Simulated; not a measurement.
The elements of this relaxed crystal are hidden behind letters.

```
lattice vectors (Å)
  -2.8940    2.8940    4.1747
   2.8940   -2.8940    4.1747
   2.8940    2.8940   -4.1747
fractional positions
X 0.2500 0.7500 0.5000
X 0.7500 0.2500 0.5000
Z 0.5000 0.5000 0.0000
Z 0.0000 0.0000 0.0000
Q 0.6952 0.1952 0.8904
Q 0.1952 0.3048 0.5000
Q 0.8048 0.6952 0.5000
Q 0.3048 0.8048 0.1096
Q 0.7500 0.7500 0.0000
Q 0.2500 0.2500 0.0000
```

Computed with DFT PBE, scalar-relativistic, plane waves, PAW. Plane waves to 420 eV, a 6×6×6 mesh through Γ for the 10-atom cell and 0.02 eV Gaussian smearing; no spin polarisation.

| Property | Result |
| --- | --- |
| Space group | I4/mcm (No. 140) |
| Conventional cell | a = 5.788 Å, c = 8.349 Å |
| Volume per atom | 13.99 Å³ |
| Density | 7.46 g/cm³ |
| Energy over the elements | −3.323 eV/atom |
| Gap on the 6×6×6 mesh of the 10-atom cell | 4.12 eV |

Energies are uncorrected and count from the elements' standard states at the same level.

Task: X is an s-block element of period 5, Z is a d-block element of period 6 and Q is a p-block element of period 2. Which elements are they?

Result: X = Sr, Z = Hf, Q = O, so the formula is SrHfO3. Density times volume gives a mean mass of 7.46 × 13.99/1.6605 = 62.9 u per atom, and this set has 62.8 u. Around Sr lie 4 O at 2.63 Å, 4 O at 2.89 Å, 4 O at 3.25 Å and 8 Hf at 3.57 Å; Hf has 6 O at 2.09 Å and 8 Sr at 3.57 Å; around O on a site of symmetry m2m lie 2 Hf at 2.09 Å and 2 Sr at 2.63 Å; 1 more site not described. Other sets within the hints have nearly the same mass, so mass alone doesn't settle it; this one was computed.

These runs have no spin–orbit coupling, which can matter for Hf. Kohn–Sham gaps at this level usually fall short of measured ones. A structure relaxed within its symmetry needn't be a true minimum.

Wall-clock times with 10 atoms in the input, where recorded: PBE single point, 6.7 s; PBE cell relaxation (2 runs), 28 to 58 s each. They ran on one thread of Intel Xeon Platinum 8259CL (Skylake/Cascade Lake). Launch command: `dft run input.yaml --threads 1 --pin off --max-ram 2560MiB --backend cpu --events-out ev --progress --plain --runs-dir out`. Each time covers all that its run computed. The hosts were shared, and the program was a development build.
